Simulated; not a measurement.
## Gd on a Bi site in BiClO

All numbers are calculated (PBEsol, collinear spin, no spin-orbit coupling; PAW set soft_2, 420 eV, k-mesh 2×2×2), not measured.

The relaxed host crystal (Kohn–Sham gap 2.51 eV over the whole zone):

```
CELL_PARAMETERS angstrom
3.87933 0.00000 0.00000
0.00000 3.87933 0.00000
0.00000 0.00000 7.36851
ATOMIC_POSITIONS crystal
Bi 0.00000 0.50000 0.82876
Bi 0.50000 0.00000 0.17124
Cl 0.50000 0.00000 0.64967
Cl 0.00000 0.50000 0.35033
O 0.00000 0.00000 0.00000
O 0.50000 0.50000 0.00000
```

Supercell of 24 atoms, rows of the matrix [[-2,0,0],[0,2,0],[1,-1,-1]] times the cell vectors; Gd on a Bi site at (0.000, 0.500, 0.829) in fractions of the cell above. Atoms are relaxed at the host's cell, from a start shaken by 0.03 Å near the defect; charged cells sit in a uniform background. The cell loses 1 of its 8 Bi, so this is a heavily doped crystal.

The defect was relaxed in the charges 0, -1. Distances from the Gd atom (Å), by shell of the perfect crystal:

| shell | perfect crystal | state A | state B |
| --- | --- | --- | --- |
| 4 O | 2.31 | 2.35 | 2.34 |
| 4 Cl | 3.04 | 2.89 | 2.90 |

| state | moment of the cell (μB) | moment on Gd (μB) | 4f electrons on Gd | gap of the cell on the mesh (eV) | carriers |
| --- | --- | --- | --- | --- | --- |
| A | 6.75 | 6.69 | 7.2 | 0.00 | in a band of the host or near its edge |
| B | 7.00 | 6.81 | 7.1 | 2.66 | none in the bands |

On this mesh the host's own supercell has a gap of 2.60 eV.

Which state has which charge?

A has charge -1; B has charge 0.

The moment on Gd matches Gd3+ (4f7) at charge 0. At charge -1 a carrier lies in a band of the host or at its edge (levels aligned by the semicore states), so it isn't shown to be bound to the defect (semilocal functionals spread carriers too far and can miss a bound one), and no level is taken from that state.

Which charge does the defect take as the Fermi level crosses the gap?

No transition between neighbouring charges can be given. At the conduction band bottom the charges 0 and -1 tie once band filling is counted. Lowest charge for a Fermi level at the valence band top: 0, at mid gap: 0 (among the charges 0, -1).

Formation energy of the neutral defect: -5.50 eV, taking atoms from and to the elements' standard states (no corrections for gases), so it belongs to those chemical potentials alone.

A negative value doesn't mean that the atoms enter by themselves: with the elements as reservoirs, compounds of them would form first.

Relaxed cell at charge 0:

```
BiClO Gd_Bi charge 0
1.0
    -7.7587    0.0000    0.0000
     0.0000    7.7587    0.0000
     3.8793   -3.8793   -7.3685
Gd Bi Cl O
1 7 8 8
Direct
  0.0886 0.8380 0.1765
  0.0847 0.3342 0.1689
  0.5847 0.8342 0.1689
  0.5841 0.3335 0.1676
  0.1638 0.9133 0.8308
  0.1639 0.4170 0.8308
  0.6675 0.9133 0.8308
  0.6675 0.4170 0.8308
  0.9356 0.1618 0.3474
  0.9357 0.6850 0.3474
  0.4124 0.1618 0.3474
  0.4124 0.6850 0.3474
  0.8251 0.0744 0.6495
  0.8224 0.5718 0.6443
  0.3246 0.0739 0.6485
  0.3251 0.5744 0.6495
  0.0006 0.0006 0.0005
  0.0006 0.4993 0.0005
  0.5012 0.0027 0.0019
  0.5013 0.4986 0.0019
  0.7499 0.7500 0.0005
  0.7492 0.2506 0.0019
  0.2512 0.7499 0.0005
  0.2534 0.2506 0.0019
```

Caveats: Gd without a U keeps its half-filled shell, but its 4f levels lie too near the Fermi level; open f or d shells may hold a state above the lowest; semilocal functionals make gaps too small, which shifts levels too; small supercell, so energies and levels can be off by tenths of an eV; one random start near the defect, so other minima are possible; the program doubts the potential alignment, as is usual in cells this small.

Run times: 6 of the runs behind this needed 2.2 to 54 s of wall time each (median 18 s), on 8 threads of Intel Xeon 6975P-C (Granite Rapids). Among them: PBEsol single point (24 atoms), 2.2 s; PBEsol cell relaxation (6 atoms), 8.3 s; PBEsol phonon run, 28 s; PBEsol relaxation (2 runs, 24 atoms), 42 to 54 s each. Launch command: `dft run input.yaml --threads 8 --pin off --max-ram 14336MiB --backend cpu --events-out ev --progress --plain --runs-dir out`. The times give a sense of scale, and aren't a controlled comparison. The machines were shared with other jobs. The program was a development build.
